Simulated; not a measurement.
# SiB₃: competing structures

Computed with DFT PBE, scalar-relativistic, plane waves, PAW. Settings: cutoff 420 eV, Γ-centred meshes no coarser than 0.19 Å⁻¹ for metals and 0.3 Å⁻¹ for insulators (2π included), Gaussian smearing.

These are static lattice energies at zero pressure. Larger cells and other orderings weren't all tried, so the list isn't exhaustive. The k mesh leaves about 4 meV/atom of noise in metals. No run is spin-polarised.

```tsv
#	started from	space group	atoms	V (Å³/atom)	ΔE (meV/atom)	gap on mesh (eV)	rattle test
1	database cell	Imma (No. 74)	32	10.3	0	1.43	-
2	a rattled cell	Cc (No. 9)	8	9.3	362	0.00	-
3	a rattled cell	P1 (No. 1)	8	8.8	419	0.00	-
4	sites of a reported K3N cell, changed	P6/mmm (No. 191)	4	8.8	648	0.00	-
5	Na3As type, changed	P6_3/mmc (No. 194)	8	10.9	1004	0.00	falls lower
6	Cu3Au (L1_2) type	Pm-3m (No. 221)	4	7.6	1412	0.00	falls lower
7	BiF3 (D0_3) type	Fm-3m (No. 225)	4	8.3	1651	0.00	-
8	ReO3 type	Pm-3m (No. 221)	4	16.0	2168	0.00	-
```

The lowest structure: Space group Imma (No. 74), orthorhombic, a = 8.377 Å, b = 12.586 Å, c = 6.222 Å. Around Si on Wyckoff site i (4 atoms of the primitive cell) lie 2 B at 2.04 Å, 1 Si at 2.34 Å and 2 Si at 2.59 Å; Si on Wyckoff site h (4 atoms of the primitive cell) has 2 B at 1.98–2.01 Å, 1 Si at 2.41 Å and 2 Si at 2.59 Å; B on Wyckoff site h (4 atoms of the primitive cell) has 5 B at 1.75–1.80 Å and 1 Si at 1.98 Å; B on Wyckoff site j (8 atoms of the primitive cell) is coordinated by 5 B at 1.75–1.85 Å and 1 Si at 2.04 Å; around B on Wyckoff site j (8 atoms of the primitive cell) lie 5 B at 1.72–1.80 Å and 1 B at 1.93 Å. Its energy against the elements is -0.040 eV/atom. Formation energies are uncorrected and refer to the lowest elemental structures computed at the same level.

```xyz
32
Lattice="-4.1886 6.2929 3.1112 4.1886 -6.2929 3.1112 4.1886 6.2929 -3.1112" Properties=species:S:1:pos:R:3 pbc="T T T"
Si    2.2552    3.1464    0.3966
Si   -1.9334    3.1464    2.7145
Si    0.0000   10.6437    0.0140
Si    6.1220    3.1464    0.3967
Si    1.9334    3.1464    2.7145
Si    0.0000    8.2349    0.0140
Si    4.1886   -1.9420    3.0972
Si    4.1886   -4.3509    3.0972
B     4.1886   -0.9344    1.3895
B     3.2616    1.4141    0.0171
B    -0.9270    1.4141    3.0941
B     0.9270    4.8787    3.0941
B     0.0000    7.2273    1.7217
B    -0.9270    4.8787    3.0941
B     2.7220   -0.0203    0.9650
B     1.4666    0.0203    4.0761
B     2.7220    6.2726   -0.9650
B     4.1886    5.3584   -1.3895
B     0.9270    1.4141    3.0941
B    -1.4666    6.3132    2.1462
B     1.4666    6.3132    2.1462
B     5.1156    1.4141    0.0171
B     0.0000    0.8689    1.6912
B     0.0000    5.4240    1.6912
B     2.7220    6.3132    0.9650
B     5.1156    4.8787    0.0171
B     5.6552   -0.0203    0.9650
B     4.1886    5.4240    1.4199
B     4.1886    0.8689    1.4199
B     3.2616    4.8787    0.0171
B     0.0000    0.9344    4.5006
B     1.4666   -0.0203    2.1462
```

The second: Space group Cc (No. 9), monoclinic, a = 3.210 Å, b = 5.300 Å, c = 8.774 Å, β = 91.0°. Around Si lie 5 B at 1.99–2.19 Å; B on Wyckoff site a (2 atoms of the primitive cell) has 2 B at 1.74–1.75 Å and 3 Si at 1.99–2.05 Å; B on Wyckoff site a (2 atoms of the primitive cell) is coordinated by 4 B at 1.74–1.84 Å and 1 Si at 2.16 Å; B on Wyckoff site a (2 atoms of the primitive cell) is coordinated by 4 B at 1.75–1.84 Å.

(1) Which structure would take over first under pressure, if all were incompressible?

Answers

(1) Number 3, P1 (No. 1), has the least ΔE/ΔV: 419 meV/atom over 10.25 − 8.83 Å³/atom, about 47 GPa. This crude estimate ignores compression.

Run times: 12 of the runs behind this (inputs of 2 to 32 atoms) took 0.82 s to 15 min of wall time each (median 19 s), on 1 to 8 threads of various Arm Neoverse processors (where recorded). Launch command of the longest: `dft run input.yaml --threads 1 --pin off --max-ram 2560MiB --backend cpu --events-out ev --progress --plain --runs-dir out`. Some hosts were shared with other jobs. The program was a development build.
